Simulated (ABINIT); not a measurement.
# SiC (Moissanite 3C) (F-43m) in ABINIT: further runs, part 2 of 2

ABINIT 10.8.3 (patched build). Earlier steps stand in the parts before.

**3. Single point, LDA**

Contents of run.abi:

```
pp_dirpath "./"
pseudos "Si.LDA_PW-JTH.xml, C.LDA_PW-JTH.xml"

acell 3.0815713524 3.0815713524 3.0815713524 Angstrom
rprim
     0.0000000000     0.7071067812     0.7071067812
     0.7071067812     0.0000000000     0.7071067812
     0.7071067812     0.7071067812     0.0000000000
ntypat 2
znucl 14 6
natom 2
typat 1 2
xred
     0.0000000000     0.0000000000     0.0000000000
     0.7500000000     0.7500000000     0.7500000000

ecut 20.0
pawecutdg 40.0

kptopt 1
ngkpt 6 6 6
nshiftk 1
shiftk 0.0 0.0 0.0

ixc 7

nband 8
occopt 3
tsmear 0.00183747

nstep 100
tolvrs 1.0e-9

iomode 3
prtwf 0
prteig 0
prtebands 0
enunit 1
prtden 1
prtvha 1
prtvclmb 1
prtpot 1
```

Potentials or basis: JTH PAW LDA v2.0.

Command:

```sh
$ abinit run.abi > log 2>&1
```

run.abo:

```text
.Version 10.8.3 of ABINIT
 Symmetries : space group F-4 3 m (#216); Bravais cF (face-center cubic)
================================================================================
 Values of the parameters that define the memory need of the present run
     intxc =       0    ionmov =       0      iscf =      17    lmnmax =       8
     lnmax =       4     mgfft =      24  mpssoang =       2    mqgrid =    3001
     natom =       2  nloc_mem =       2    nspden =       1   nspinor =       1
    nsppol =       1      nsym =      24    n1xccc =       1    ntypat =       2
    occopt =       3   xclevel =       1
       mpw =         601          nfft =       13824          nkpt =          16
 PAW method is used; the additional fine FFT grid is defined by:
   mgfftf=        36    nfftf =     46656
================================================================================
================================================================================

--------------------------------------------------------------------------------
------------- Echo of variables that govern the present computation ------------
--------------------------------------------------------------------------------
 -outvars: echo values of preprocessed input variables --------
            acell      5.8233258935E+00  5.8233258935E+00  5.8233258935E+00 Bohr
              amu      2.80855000E+01  1.20110000E+01
             ecut      2.00000000E+01 Hartree
           enunit           1
              ixc           7
         kptrlatt        6    0    0      0    6    0      0    0    6
          kptrlen      3.49399554E+01
            natom           2
            nband           8
            ngfft          24      24      24
          ngfftdg          36      36      36
             nkpt          16
            nstep         100
             nsym          24
           ntypat           2
           occopt           3
        pawecutdg      4.00000000E+01 Hartree
        prtebands           0
           prteig           0
           prtpot           1
         prtvclmb           1
           prtvha           1
            prtwf           0
            rprim      0.0000000000E+00  7.0710678120E-01  7.0710678120E-01
                       7.0710678120E-01  0.0000000000E+00  7.0710678120E-01
[... 153 lines left out ...]
    1     -0.00000000000000    -0.00000000000000    -0.00000000000000
    2     -0.00000000000000    -0.00000000000000    -0.00000000000000
 frms,max,avg= 0.0000000E+00 0.0000000E+00   0.000E+00  0.000E+00  0.000E+00 e/A
 length scales=  5.823325893479  5.823325893479  5.823325893479 bohr
              =  3.081571352400  3.081571352400  3.081571352400 angstroms
 Fermi (or HOMO) energy (eV) =   8.33150   Average Vxc (eV)= -11.68152
 Eigenvalues (   eV  ) for nkpt=  16  k points:
 kpt#   1, nband=  8, wtk=  0.00463, kpt=  0.0000  0.0000  0.0000 (reduced coord)
  -7.67372    7.67819    7.67819    7.67819   13.90605   14.83218   14.83218   14.83218
 prteigrs : prtvol=0 or 1, do not print more k-points.

--- !EnergyTerms
iteration_state     : {dtset: 1, }
comment             : Components of total free energy in Hartree
kinetic             :  5.06917006067092E+00
hartree             :  1.16368601131995E+00
xc                  : -4.59450364421513E+00
Ewald energy        : -1.04656108773520E+01
psp_core            :  4.76795562336601E-01
local_psp           : -3.99873667603582E+00
PAW spherical_terms :  2.54595163974271E+00
internal            : -9.80324792353282E+00
'-kT*entropy'       : -3.06662710053544E-09
total_energy        : -9.80324792659944E+00
total_energy_eV     : -2.66759965795810E+02
...

--- !EnergyTermsDC
iteration_state     : {dtset: 1, }
comment             : '"Double-counting" decomposition of free energy'
band_energy         :  5.25989097308426E-01
Ewald energy        : -1.04656108773520E+01
psp_core            :  4.76795562336601E-01
xc_dc               : -1.69046970819603E+00
PAW spherical_terms :  1.35004856031744E+00
internal            : -9.80324736558561E+00
'-kT*entropy'       : -3.06662710053544E-09
total_energy_dc     : -9.80324736865224E+00
total_energy_dc_eV  : -2.66759950613293E+02
...

--- !EnergyTermsWithPAWCore
iteration_state     : {dtset: 1, }
comment             : 'Components of total free energy, including PAW core contributions'
Total energy        : -3.26873455407887E+02
Total energy DC     : -3.26873454849940E+02
Total energy (eV)   : -8.89467984866246E+03
Total energy DC (eV): -8.89467983347994E+03
...

 Cartesian components of stress tensor (hartree/bohr^3)
  sigma(1 1)=  1.57824557E-04  sigma(3 2)=  0.00000000E+00
  sigma(2 2)=  1.57824557E-04  sigma(3 1)=  0.00000000E+00
  sigma(3 3)=  1.57824557E-04  sigma(2 1)=  0.00000000E+00

-Cartesian components of stress tensor (GPa)         [Pressure= -4.6434E+00 GPa]
- sigma(1 1)=  4.64335878E+00  sigma(3 2)=  0.00000000E+00
- sigma(2 2)=  4.64335878E+00  sigma(3 1)=  0.00000000E+00
- sigma(3 3)=  4.64335878E+00  sigma(2 1)=  0.00000000E+00

== END DATASET(S) ==============================================================
================================================================================

 -outvars: echo values of variables after computation  --------
            acell      5.8233258935E+00  5.8233258935E+00  5.8233258935E+00 Bohr
           etotal     -9.8032473687E+00
            fcart     -0.0000000000E+00 -0.0000000000E+00 -0.0000000000E+00
                      -0.0000000000E+00 -0.0000000000E+00 -0.0000000000E+00
            rprim      0.0000000000E+00  7.0710678120E-01  7.0710678120E-01
                       7.0710678120E-01  0.0000000000E+00  7.0710678120E-01
                       7.0710678120E-01  7.0710678120E-01  0.0000000000E+00
           strten      1.5782455718E-04  1.5782455718E-04  1.5782455718E-04
                       0.0000000000E+00  0.0000000000E+00  0.0000000000E+00
           xangst      0.0000000000E+00  0.0000000000E+00  0.0000000000E+00
                       3.2685000001E+00  3.2685000001E+00  3.2685000001E+00
             xred      0.0000000000E+00  0.0000000000E+00  0.0000000000E+00
                       7.5000000000E-01  7.5000000000E-01  7.5000000000E-01
 Calculation completed.
```

What came out:

```yaml
Free_energy: -266.7600 eV
Pressure: -4.6 GPa
Band_gap_on_the_k_mesh: 1.31 eV, indirect (least direct gap 4.53 eV)
Valence_electrons_inside_the_program's_atomic_spheres: Si 1.71; C 2.56
```

Levels at points of the mesh, in eV from the valence-band top:
| k point | band 1 | band 2 | band 3 | band 4 | band 5 | band 6 | band 7 | band 8 |
| --- | --- | --- | --- | --- | --- | --- | --- | --- |
| (0.00, 0.00, 0.00) | -15.35 | 0.00 | 0.00 | 0.00 | 6.23 | 7.15 | 7.15 | 7.15 |
| (0.50, 0.00, 0.00) | -11.73 | -8.59 | -1.07 | -1.07 | 5.37 | 7.14 | 7.14 | 9.91 |
| (0.50, 0.50, 0.00) | -10.25 | -7.85 | -3.22 | -3.22 | 1.31 | 4.18 | 13.89 | 13.89 |

**4. Single point, PBEsol**

Contents of run.abi:

```
# Pseudopotentials
pp_dirpath "./"
pseudos "Si.GGA_PBE-JTH.xml, C.GGA_PBE-JTH.xml"

# Structure
acell 5.8233258895 5.8233258895 5.8233258895
rprim
     0.0000000000     0.7071067812     0.7071067812
     0.7071067812     0.0000000000     0.7071067812
     0.7071067812     0.7071067812     0.0000000000
ntypat 2
znucl 14 6
natom 2
typat 1 2
xred
     0.0000000000     0.0000000000     0.0000000000
     0.7500000000     0.7500000000     0.7500000000

# Plane-wave basis
ecut 20.0
pawecutdg 40.0

# k points
kptopt 1
ngkpt 13 13 13
nshiftk 1
shiftk 0.0 0.0 0.0

# Exchange and correlation
ixc -116133

# Bands and occupations
nband 8
occopt 3
tsmear 0.00183747

# SCF cycle
nstep 100
tolvrs 1.0e-9

# Output
iomode 3
prtwf 0
prtden 0
prteig 0
prtebands 0
enunit 2
```

Potentials or basis: JTH PAW PBE v2.0.

Command:

```sh
$ abinit run.abi > log 2>&1
```

Results (log left out):

```yaml
Free_energy: -264.7356 eV
Pressure: -0.6 GPa
Band_gap_on_the_k_mesh: 1.31 eV, indirect (least direct gap 4.51 eV)
Valence_electrons_inside_the_program's_atomic_spheres: Si 1.69; C 2.55
```

Levels at points of the mesh, in eV from the valence-band top:
```
           k point  band 1  band 2  band 3  band 4  band 5  band 6  band 7  band 8
(0.00, 0.00, 0.00)  -15.45    0.00    0.00    0.00    6.14    7.21    7.21    7.21
```

Caveat: the PAW data sets were made with another functional, which shifts forces and pressure a little; an odd mesh through Γ misses points on the zone boundary, where band edges often lie.

**5. Single point, LDA**

Contents of run.abi:

```
pp_dirpath "./"
pseudos "Si.LDA_PW-JTH.xml, C.LDA_PW-JTH.xml"

acell 3*1.0 Angstrom
rprim
     0.0000000000     2.1790000000     2.1790000000
     2.1790000000     0.0000000000     2.1790000000
     2.1790000000     2.1790000000     0.0000000000
ntypat 2
znucl 14 6
natom 2
typat 1 2
xred
     0.0000000000     0.0000000000     0.0000000000
     0.7500000000     0.7500000000     0.7500000000

ecut 544.227725 eV
pawecutdg 40.0

kptopt 1
ngkpt 4 4 4
nshiftk 1
shiftk 0.0 0.0 0.0

ixc 7

nband 8
occopt 3
tsmear 0.00183747

nstep 100
tolvrs 1.0e-9

iomode 3
prtwf 0
prtden 0
prteig 0
prtebands 0
enunit 1
```

Potentials or basis: JTH PAW LDA v2.0.

Command:

```sh
$ abinit run.abi > log 2>&1
```

It converged, with:

| Item | Value |
| --- | --- |
| Free energy | -266.6423 eV |
| Pressure | -4.3 GPa |
| Band gap on the k mesh | 1.26 eV, indirect (least direct gap 4.50 eV) |
| Valence electrons inside the program's atomic spheres | Si 1.71; C 2.56 |

Levels at points of the mesh, in eV from the valence-band top:
| k point | band 1 | band 2 | band 3 | band 4 | band 5 | band 6 | band 7 | band 8 |
| --- | --- | --- | --- | --- | --- | --- | --- | --- |
| (0.00, 0.00, 0.00) | -15.38 | 0.00 | 0.00 | 0.00 | 6.21 | 7.11 | 7.11 | 7.11 |
| (0.50, 0.00, 0.00) | -11.75 | -8.62 | -1.08 | -1.08 | 5.34 | 7.10 | 7.10 | 9.88 |
| (0.50, 0.50, 0.00) | -10.25 | -7.88 | -3.24 | -3.24 | 1.26 | 4.14 | 13.86 | 13.86 |

Caveat: the k mesh is coarse (spacing up to 0.62 Å⁻¹), so the values aren't converged. As with any semilocal functional, this LDA gap is likely too small.

**6. The runs side by side**

```tsv
level	potentials or basis	k mesh	mesh quality	gap on the mesh (eV)	pressure (GPa)
LDA	JTH PAW LDA v2.0	8 × 8 × 8	not flagged	1.31	-4.7
LDA	JTH PAW LDA v2.0	6 × 6 × 6	not flagged	1.31	-4.6
PBEsol	JTH PAW PBE v2.0	13 × 13 × 13	not flagged	1.31	-0.6
LDA	JTH PAW LDA v2.0	4 × 4 × 4	coarse	1.26	-4.3
```

Alike in all rows: task single point; no spin polarisation; cell as given; cutoff (eV) 544; smearing fermi-dirac 0.05 eV.

Caveats: some runs use coarse meshes; the PAW data sets were made with another functional, which shifts forces and pressure a little (some runs); an odd mesh through Γ misses points on the zone boundary, where band edges often lie (some runs).

Total energies depend on the potentials used, so only differences within one code and one set of settings carry meaning.

**7. How close it comes**

Step 2. Measured gap of SiC: 2.4 eV (indirect; quoted in “Insight into the structural, elastic and electronic properties of a new orthorhombic 6O-SiC polytype”, 2020, pmc:7200658). This calculation gives 1.31 eV (-1.09 eV). The value is that of LDA on a finite k mesh, which can miss the band edges, without temperature or zero-point motion. Semilocal functionals fall short of measured gaps as a rule.

Step 3. A measured gap of SiC is 2.4 eV (indirect; quoted in “Insight into the structural, elastic and electronic properties of a new orthorhombic 6O-SiC polytype”, 2020, pmc:7200658); the calculated 1.31 eV misses it by -1.09 eV. The value is that of LDA on a finite k mesh, which can miss the band edges, without temperature or zero-point motion. Semilocal functionals fall short of measured gaps as a rule.

Step 4. The gap isn't set beside the deposited one, since this odd mesh misses points on the zone boundary.
